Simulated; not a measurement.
**Stress against strain in HfC**

```
CELL_PARAMETERS angstrom
0.00000 2.32500 2.32500
2.32500 0.00000 2.32500
2.32500 2.32500 0.00000
ATOMIC_POSITIONS crystal
Hf 0.50000 0.50000 0.50000
C 0.00000 0.00000 0.00000
```

Atoms are numbered in the order listed.

The cell is COD entry 1539502, as deposited and not checked against the literature; nothing was relaxed.

Spin–orbit coupling is left out, though it moves levels of the heavy atoms by tenths of an eV or more.

These are results of an electronic-structure code, DFT, PBE, all-electron LAPW, scalar-relativistic, not measurements.

Settings: a Γ-centred 15×15×15 k mesh, Fermi–Dirac smearing of 0.05 eV, basis error target 1 meV/atom, no spin polarisation.

The strain is applied along the Cartesian axes of the cell as listed (γ is the engineering shear, twice εxy = εyz = εzx). Fractional coordinates are held (clamped ions).

σ is the change of stress from the unstrained cell, whose pressure is 0.25 GPa (positive in compression); in σ tension is positive, so slopes are stress–strain coefficients at that pressure. In a metal the k mesh adds noise.

Only quantities that a quadratic follows smoothly over the whole series are listed; rougher ones are left out.

| γ | σxy (GPa) |
| --- | --- |
| -0.0300 | -4.82 |
| -0.0200 | -3.24 |
| -0.0100 | -1.64 |
| 0.0000 | 0.00 |
| 0.0100 | 1.70 |
| 0.0300 | 5.31 |

**Question.** Fit the series and read off the stiffness at zero strain.

**Answer.** Least-squares fits y = p0 + p1 x + p2 x² to the rows give σxy (GPa): p1 = 168, p2 = 270. So C44 (clamped ions) = 168 GPa.

**Question.** One run, at γ = 0.0200, is withheld. Predict its row.

**Answer.** The fits give 3.48; the run gave 3.46.

Run times: 7 timed runs behind this (inputs of 2 atoms) took 17 to 68 s of wall time each (median 43 s), on one thread of Intel Xeon 6975P-C (Granite Rapids) or Intel Xeon Platinum 8488C (Sapphire Rapids), where recorded. Launch command of the longest: `dft run input.yaml --threads 1 --pin off --max-ram 3072MiB --backend cpu --events-out ev --progress --plain --runs-dir out`. Some hosts were shared, so the times are rough. The program was a development build.
